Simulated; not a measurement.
**ZrH₂: enthalpy under pressure, worked through**

Theory: DFT PBE, scalar-relativistic, plane waves, PAW. Settings: 420 eV cutoff, 16×16×16 k-mesh, Gaussian smearing of 0.10 eV, no spin polarisation.

Starting point, cell and atoms relaxed:

```
CELL_PARAMETERS angstrom
0.00000 2.40404 2.40404
2.40404 0.00000 2.40404
2.40404 2.40404 0.00000
ATOMIC_POSITIONS crystal
Zr 0.00000 0.00000 0.00000
H 0.75000 0.75000 0.75000
H 0.25000 0.25000 0.25000
```

Cell and atoms were relaxed at each target pressure within the start's symmetry (Fm-3m), at zero temperature; other phases can be more stable under pressure. H = E + PV with P the target; E is the free energy at the smearing used, whose derivative the pressure is, per atom and counted from zero pressure.

```csv
P (GPa),V (Å³/atom),E − E0 (meV),H − H0 (meV)
0,9.263,0.0,0.0
1,9.193,0.2,57.6
4,9.000,3.2,227.9
12,8.574,24.1,666.3
25,8.040,84.7,1339.3
50,7.319,249.7,2533.6
90,6.569,570.1,4260.1
```

Q: Thermodynamics gives dH/dP = V along a relaxed path. Integrate V over P by the trapezoid rule and compare with the computed enthalpies.

A: With 1 eV/Å³ = 160.22 GPa, each step adds the mean volume times ΔP / 160.22:
```
P (GPa)  ∫V dP (meV) H − H0 (meV) difference (meV)
      1         57.6          57.6               0.0
      4        227.9         227.9               0.0
     12        666.7         666.3               0.4
     25       1340.7        1339.3               1.4
     50       2539.0        2533.6               5.3
     90       4272.5        4260.1              12.4
```

V(P) curves upward, so the trapezoid rule runs high; integrating a smooth curve through the same points puts that excess at about 12.4 meV at 90 GPa, against the 12.4 meV found.

Q: At 90 GPa, how much of the enthalpy change is stored energy and how much is the PV term?

A: E rises by 570 meV/atom and PV is 90 × 6.569 / 160.22 = 3690 meV/atom, so PV makes 87 % of ΔH. So between rival structures at high pressure a small difference in volume can outweigh the difference in energy: 1 % of this volume is worth 36.9 meV/atom at this pressure.

Q: What bulk modulus do the lowest pressures give?

A: From the pressures that the runs reached, -1.00 GPa (9.332 Å³) and 1.00 GPa (9.193 Å³), B = −ΔP/Δln V = 2.00 / 0.0150 = 133 GPa, a mean over that range.

Time and hardware: 8 of the runs behind this (inputs of 3 atoms) needed 4.5 to 18 s of wall time each (median 8.8 s), on one thread (processor not recorded). For example: PBE cell relaxation, 18 s. The program was a development build.
